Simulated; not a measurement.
A run of the program:

input.yaml

```yaml
crystal:
  lattice:
    - [-2.784, 2.784, 2.372]
    - [2.784, -2.784, 2.372]
    - [2.784, 2.784, -2.372]
  atoms:
    - { symbol: W, position: [0.8308, 0.6692, 0.5] }
    - { symbol: W, position: [0.3308, 0.8308, 0.1616] }
    - { symbol: W, position: [0.1692, 0.3308, 0.5] }
    - { symbol: W, position: [0.6692, 0.1692, 0.8384] }
    - { symbol: B, position: [0.75, 0.75, 0.0] }
    - { symbol: B, position: [0.25, 0.25, 0.0] }
hamiltonian:
  xc: revpbe
  pseudopotentials: { kind: paw }
kpoints:
  mp_grid: { grid: [7, 7, 7] }
scf:
  occupations: { method: fermi_dirac, width: 0.05 }
output:
  forces: true
  stress: true
  eigenvalues: true
relax:
  f_tol: 0.01
  max_steps: 40
  cell: { stress_tol: 0.05 }
```

Potentials or basis: built-in PAW.

Run with:

```console
$ dft run input.yaml --threads 2 --pin off --max-ram 5632MiB --backend cpu --events-out ev --progress --plain --runs-dir out
```

Hardware: 2 threads of AMD EPYC 7R43 64-Core Processor (Zen 3) (shared host).

Task: Estimate the wall time of this run.

Result: It took 19 s on 2 threads of AMD EPYC 7R43 64-Core Processor (Zen 3), with other jobs on the host, peak memory 0.46 GiB. Counts: scf iterations 40, plane waves 1497, k points 40, bands 38, ion steps 6.
